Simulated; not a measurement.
NiO2 under changes of volume

One of the cells (10.443 Å³/atom); the others are scaled copies at fixed shape and fractional positions:

```xyz
3
Lattice="2.7988 0.0000 0.0000 -1.3994 2.4238 0.0000 0.0000 0.0000 4.6183" Properties=species:S:1:pos:R:3 pbc="T T T"
Ni    0.0000    0.0000    2.3091
O     0.0000    1.6159    1.3576
O     1.3994    0.8079    3.2607
```

The cell comes from a database or a generator and needn't be the stable form of this composition.

```yaml
Program: an electronic-structure code
Functional: PBE
Potentials_or_basis: built-in PAW
Cutoff: "420 eV (not typed: the program's choice for these potentials)"
k_mesh: 11 × 11 × 6
Occupations: fermi-dirac, width 0.05 eV
Spin: collinear spin, ferromagnetic start
Starting_moments: "[1.0, 0.0, 0.0] μB"
```

```csv
volume (Å³/atom),energy over the lowest point (meV/atom),pressure (GPa),gap on the mesh (eV),largest force (eV/Å)
9.816,38.23,16.8,1.03,0.856
10.025,19.76,11.6,1.01,0.532
10.234,7.68,7.0,0.98,0.233
10.443,1.29,2.9,0.96,0.042
10.652,0.00,-0.9,0.94,0.294
10.861,?,?,?,?
11.070,10.80,-7.2,0.90,0.742
```

What does the run at 10.861 Å³/atom give?

Energy over the lowest point 3.37 meV/atom; pressure -4.2 GPa; gap on the mesh 0.92 eV; largest force 0.528 eV/Å.

Worked out: A Birch-Murnaghan fit of order 3 (a polynomial in V^(-2/3)) to the other rows has its minimum at 10.60 Å³/atom with B0 = V·E''(V) = 183 GPa and B' = 4.4 at fixed shape and positions, which overstates the stiffness. It gives 3.34 meV/atom at 10.861 Å³/atom, against the run's 3.37, and -dE/dV = -4.2 GPa, against -4.2. A straight line through the other rows of the gap, of slope -1.09 eV per unit of ln V, gives 0.92 eV, against the run's 0.92.

Energies are extrapolated to zero smearing.

Caveats: odd divisions of the mesh miss points on the zone boundary, where band edges often lie, so the gap on the mesh can be too wide; the starting moments weren't kept.

A mesh can miss the band edges.

Timing: 7 timed runs behind this (PBE single point; inputs of 3 atoms) took 6.5 to 9.2 s of wall time each (median 7.1 s), on one thread of Intel Xeon at 2.3 GHz. Launch command: `dft run input.yaml --threads 1 --pin off --max-ram 3584MiB --backend cpu --events-out ev --progress --plain --runs-dir out`. The hosts were shared, and the program was a development build.
